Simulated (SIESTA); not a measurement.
**PbO (Litharge) under changes of volume**

One of the cells (19.940 Å³/atom); the others are scaled copies at fixed shape and fractional positions:

```xyz
4
Lattice="3.9900 0.0000 0.0000 0.0000 3.9900 0.0000 0.0000 0.0000 5.0100" Properties=species:S:1:pos:R:3 pbc="T T T"
Pb    1.9950    0.0000    3.8076
Pb    0.0000    1.9950    1.2024
O     1.9950    1.9950    0.0000
O     0.0000    0.0000    0.0000
```

* Program: SIESTA 5.4.2
* Functional: PBEsol
* Potentials or basis: PseudoDojo 0.4 standard (PBEsol files)
* Basis: DZP (energy shift 0.003 Ry; two zetas on semicore shells)
* Grid cutoff: 800 Ry
* Energy shift: 0.003 Ry
* k mesh: 7 × 7 × 6
* Occupations: fermi-dirac, width 0.05 eV
* Spin: no spin polarisation

| volume (Å³/atom) | energy over the lowest point (meV/atom) | pressure (GPa) | gap on the mesh (eV) | largest force (eV/Å) |
| --- | --- | --- | --- | --- |
| 18.744 | 40.27 | 8.6 | 1.21 | 1.122 |
| 19.142 | 22.09 | 6.1 | 1.25 | 0.773 |
| 19.541 | ? | ? | ? | ? |
| 19.940 | 2.51 | 1.9 | 1.32 | 0.139 |
| 20.339 | 0.00 | 0.2 | 1.35 | 0.134 |
| 20.738 | 1.49 | -1.4 | 1.38 | 0.387 |
| 21.136 | 6.71 | -2.8 | 1.40 | 0.626 |

Problem. What does the run at 19.541 Å³/atom give?

Solution. Energy over the lowest point 9.69 meV/atom; pressure 3.9 GPa; gap on the mesh 1.29 eV; largest force 0.442 eV/Å.

Worked out: A Birch-Murnaghan fit of order 3 (a polynomial in V^(-2/3)) to the other rows has its minimum at 20.38 Å³/atom with B0 = V·E''(V) = 83 GPa and B' = 5.0 at fixed shape and positions, which overstates the stiffness. It gives 9.71 meV/atom at 19.541 Å³/atom, against the run's 9.69, and -dE/dV = 3.9 GPa, against 3.9. A straight line through the other rows of the gap, of slope 1.6 eV per unit of ln V, gives 1.28 eV, against the run's 1.29.

Energies are extrapolated to zero smearing.

Caveats: spin-orbit coupling is left out, which as a rule narrows the gap of such compounds by several tenths of an eV; an odd mesh through Γ misses points on the zone boundary, where band edges often lie; the basis of atomic orbitals isn't converged, which shifts pressures, moduli and gaps; forces of over 1 eV/Å show positions far from the minimum, so gaps and moduli don't describe the material at rest (some runs).

Run times: 7 timed runs behind this (PBEsol single point; inputs of 4 atoms) needed 1.8 to 2.6 min of wall time each (median 2.3 min), on one thread of Arm Neoverse V1 or Intel Xeon Platinum 8488C (Sapphire Rapids). Launch command of the longest: `siesta PbO.fdf > PbO.out 2>&1`. The hosts were shared with other jobs, which can slow a run.
